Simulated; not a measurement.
**MgBr2: a single-point run**

Wanted: a converged single-point run for MgBr2, and a check of what comes out. The structure is shown as the input types it.

The COD entry's cell or inner coordinates are ideal or old and differ from later refinements, so a difference from it is no clean test against experiment.

Program: an electronic-structure code. Level of theory: density functional or hybrid calculation with the settings of its input, plane waves (as first typed). These are calculated values, not measurements.

2 further runs of the same task are left out: 2 that didn't finish.

### 1 The structure to begin with

The structure is trigonal, space group P-3m1 (No. 164). Conventional cell: a = 3.827 Å, b = 3.827 Å, c = 6.270 Å, α = 90.00°, β = 90.00°, γ = 120.00°. Around Mg (site symmetry -3m) lie 6 Br at 2.67 Å. Around Br (site symmetry 3m) lie 3 Mg at 2.67 Å.

Structure file:

```xyz
3
Lattice="3.8272 0.0000 0.0000 -1.9136 3.3145 0.0000 0.0000 0.0000 6.2705" Properties=species:S:1:pos:R:3 pbc="T T T"
Mg    0.0000    0.0000    0.0000
Br    0.0000    2.2097    1.4999
Br    1.9136    1.1048    4.7706
```

### 2 The calculation

input.yaml reads:

```yaml
crystal:
  lattice:
    - [3.8272282002, 0.0, 0.0]
    - [-1.9136141001, 3.3144768474, 0.0]
    - [0.0, 0.0, 6.2704687788]
  atoms:
    - { symbol: Mg, position: [0.0, 0.0, 0.0] }
    - { symbol: Br, position: [0.3333333333, 0.6666666667, 0.2391986171] }
    - { symbol: Br, position: [0.6666666667, 0.3333333333, 0.7608013829] }
kpoints:
  mp_grid: { grid: [6, 6, 4] }
hamiltonian:
  xc: pbe
scf:
  occupations: { method: fixed }
  n_extra_bands: 4
  max_iter: 5
output:
  forces: true
  stress: true
  eigenvalues: true
```

The run is started by

```
$ dft run input.yaml --threads 4 --pin off --max-ram 3686MiB --backend cpu --events-out ev --progress --plain --runs-dir out
```

What happens when this is run?

The program finished normally. That alone doesn't make the input a sound one.

In the input, scf.max_iter is 5. What could go wrong: too low a cap on iterations. It still converged here, which does not make the setting sound.

The test: delete scf.max_iter (the default then holds).

Of two timed runs behind this (inputs of 3 atoms), the shorter took 0.56 s of wall time and the longer 0.65 s, on 4 threads (processor not recorded). For example: PBE single point, 0.56 s. The program was a development build.
